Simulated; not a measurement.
**K2Se: do energies and stresses tell the same story?**

All numbers below come from DFT PBE, scalar-relativistic, plane waves, PAW.

Cutoff 420 eV; k points 6×6×6 on the computed 3-atom cell (Γ-centred); Gaussian smearing, width 0.02 eV; no spin polarisation.

Relaxed cell: Fm-3m, a = 7.745 Å, b = 7.745 Å, c = 7.745 Å, α = 90.00°, β = 90.00°, γ = 90.00°, 3 atoms in the primitive cell.

Energies at zero smearing and pressures from the stress tensor, at volumes with shape and atoms relaxed:
```csv
V (Å³/atom),E − E(first) (meV/atom),P (GPa)
34.069,0.00,2.698
35.230,-16.41,1.853
36.392,-27.17,1.136
37.553,-33.14,0.527
38.715,-35.03,0.009
39.876,-33.46,-0.431
41.038,-28.94,-0.806
42.586,-19.07,-1.221
```

Q: Check P = −dE/dV between neighbouring volumes, and get the bulk modulus from the pressures alone.

A: With 1 eV/Å³ = 160.2 GPa:
| middle V (Å³/atom) | −ΔE/ΔV (GPa) | mean P (GPa) |
| --- | --- | --- |
| 34.650 | 2.264 | 2.275 |
| 35.811 | 1.484 | 1.494 |
| 36.972 | 0.823 | 0.831 |
| 38.134 | 0.261 | 0.268 |
| 39.295 | -0.217 | -0.211 |
| 40.457 | -0.624 | -0.619 |
| 41.812 | -1.021 | -1.014 |

The two differ by 0.012 GPa at most. The mean of two end pressures misses the average over a step by about ΔV² P″/12, up to 0.012 GPa here; with that taken off 0.000 GPa remains. Around V = 38.715 Å³/atom, the two neighbours give B = −V ΔP/ΔV = 38.715 × 0.958 / 2.323 = 16.0 GPa, against B0 = 15.9 GPa from the Birch–Murnaghan fit of the energies.

Cost: 9 runs of about 0.66 core-minutes in all, on Arm Neoverse V2 (shared hosts).